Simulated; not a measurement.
SrCd₂As₂ (P-3m1) from a database of computed structures at its r2SCAN geometry, run in a plane-wave code at 2 levels of theory. Spin-unpolarised throughout; all numbers are computed.

The HSE06 input:
```yaml
crystal:
  lattice:
    - [4.4778272695, 0.0, 0.0]
    - [-2.2389136348, 3.8779121691, 0.0]
    - [0.0, 0.0, 7.4482894819]
  atoms:
    - { symbol: Sr, position: [0.0, 0.0, 0.0] }
    - { symbol: Cd, position: [0.3333333333, 0.6666666667, 0.6319345173] }
    - { symbol: Cd, position: [0.6666666667, 0.3333333333, 0.3680654827] }
    - { symbol: As, position: [0.6666666667, 0.3333333333, 0.7488200023] }
    - { symbol: As, position: [0.3333333333, 0.6666666667, 0.2511799977] }
kpoints:
  mp_grid: { grid: [6, 6, 2] }
  band_path:
    path:
      - [0.0, 0.0, 0.0]
      - [0.5, 0.0, 0.0]
      - [0.3333333333, 0.3333333333, 0.0]
      - [0.0, 0.0, 0.5]
      - [0.5, 0.0, 0.5]
      - [0.3333333333, 0.3333333333, 0.5]
    npoints: 1
hamiltonian:
  xc: hse06
scf:
  occupations: { method: fixed }
  n_extra_bands: 5
output:
  forces: true
  stress: true
  eigenvalues: true
  write_density: true
  write_potential: true
  elf: true
  volumetric_format: npy
```

Main results, then, where recorded, the levels near the gap in eV from the Fermi energy (columns number the bands from 0), one row a point of the path (Γ, M, K, A, L, H):
```
Crystal: 5 atoms, lattice volume = 129.337 Å³
Symmetry: 12 space group operations
Space group: P-3m1 (ITA 164)
```
```
Basis set: ecut = 420 eV, 2551 PW (Γ)
k-points: 14 of 72
Exchange kernel: α = 0.2500, screened, ω = 0.2079 Å⁻¹, Wigner–Seitz truncation, v(0) = 1040.0924 eV·Å³, q-mesh 6×6×2
hybrid outer 1: dexx = +2.432e-2 eV, tail = 1.26e-4 eV
hybrid outer 2: dexx = +1.512e-6 eV, tail = 6.83e-8 eV, Δε = 2.48e-3 eV, ΔF = 4.28e-3 eV/Å
hybrid SCF converged: 2 outer / 14 inner (+5 warm-up)
Free energy (F): -29781.208900 eV
Fermi energy:    9.714325 eV
--- Forces (eV/Å), atoms counted from 1 ---
  atom   1  Sr      0.00000      0.00000      0.00000
  atom   2  Cd      0.00000      0.00000      0.00979
  atom   3  Cd      0.00000      0.00000    -0.00979
  atom   4  As      0.00000      0.00000      0.00193
  atom   5  As      0.00000      0.00000    -0.00193
--- Stress (GPa, compression-positive) ---
        0.140302       0.000000       0.000000
        0.000000       0.140302       0.000000
        0.000000       0.000000       0.167587
  P = ⅓ Tr σ = 0.1494 GPa (1.494 kbar)
```
```tsv
band_36	band_37	band_38	band_39	band_40	band_41	band_42
-1.286	-0.111	0.000	0.000	0.871	1.221	3.132
-2.798	-2.153	-2.084	-1.371	1.649	3.124	3.571
-3.889	-2.235	-2.235	-1.905	3.433	3.663	3.663
-0.807	-0.807	-0.687	-0.687	1.187	2.146	3.692
-2.479	-2.363	-1.074	-1.032	2.025	2.370	2.525
-3.397	-2.656	-1.717	-1.717	2.764	2.764	4.796
```

HSE06 gives a direct gap of 0.87 eV at Γ.

Task: Another run on the same cell gave
```
Basis set: ecut = 500 eV, 3297 PW (Γ)
k-points: 14 of 72
hybrid outer 1: dexx = +1.747e-2 eV, tail = 6.73e-5 eV
hybrid outer 2: dexx = +2.154e-6 eV, tail = 4.73e-8 eV, Δε = 3.71e-3 eV, ΔF = 3.57e-3 eV/Å
hybrid SCF converged: 2 outer / 13 inner (+6 warm-up)
Free energy (F): -29822.286008 eV
Fermi energy:    9.287170 eV
--- Forces (eV/Å), atoms counted from 1 ---
  atom   1  Sr      0.00000      0.00000      0.00000
  atom   2  Cd      0.00000      0.00000    -0.00042
  atom   3  Cd      0.00000      0.00000      0.00042
  atom   4  As      0.00000      0.00000    -0.08459
  atom   5  As      0.00000      0.00000      0.08459
--- Stress (GPa, compression-positive) ---
       -0.633211       0.000000       0.000000
        0.000000      -0.633211       0.000000
        0.000000       0.000000      -0.459628
  P = ⅓ Tr σ = -0.5754 GPa (-5.754 kbar)
```
```tsv
band_36	band_37	band_38	band_39	band_40	band_41	band_42
-1.322	-0.121	0.000	0.000	1.754	2.059	4.042
-2.896	-2.222	-2.137	-1.423	2.485	4.024	4.485
-4.014	-2.308	-2.308	-1.994	4.311	4.602	4.602
-0.827	-0.827	-0.705	-0.705	2.050	3.009	4.611
-2.559	-2.439	-1.123	-1.086	2.897	3.203	3.452
-3.519	-2.743	-1.784	-1.784	3.674	3.674	5.763
```
Which level of theory gave it?

Result: It is r2SCAN0, judged by the exchange loop and the size of the gap (a near hybrid could fit too), on 6×6×2; the blocks that differ from the first input, but for the band path:
```yaml
hamiltonian:
  xc: r2scan0
```
The r2SCAN0 gap is direct at Γ: 1.75 eV. With the atoms held, the mean pressure is -0.6 GPa (compression positive). (The program warns that its thresholds are loose for a hybrid's stress.)

Totals of different functionals can't be compared.

Spin-orbit coupling is left out.

The meshes of the hybrids are coarse, so their gaps aren't converged to the digits shown.

Timing: 5 timed runs behind this (inputs of 5 atoms) needed 5.2 s to 1.7 min of wall time each (median 21 s), on 4 threads of Arm Neoverse V2. Of these: r2SCAN relaxation, 21 s; HSE06 single point, 70 s; r2SCAN0 single point, 1.7 min. Launch command: `dft run input.yaml --threads 4 --pin off --max-ram 5529MiB --backend cpu --events-out ev --progress --plain --runs-dir out`. Each time covers all that its run computed. The hosts were shared, so the times are rough. The program was a development build.
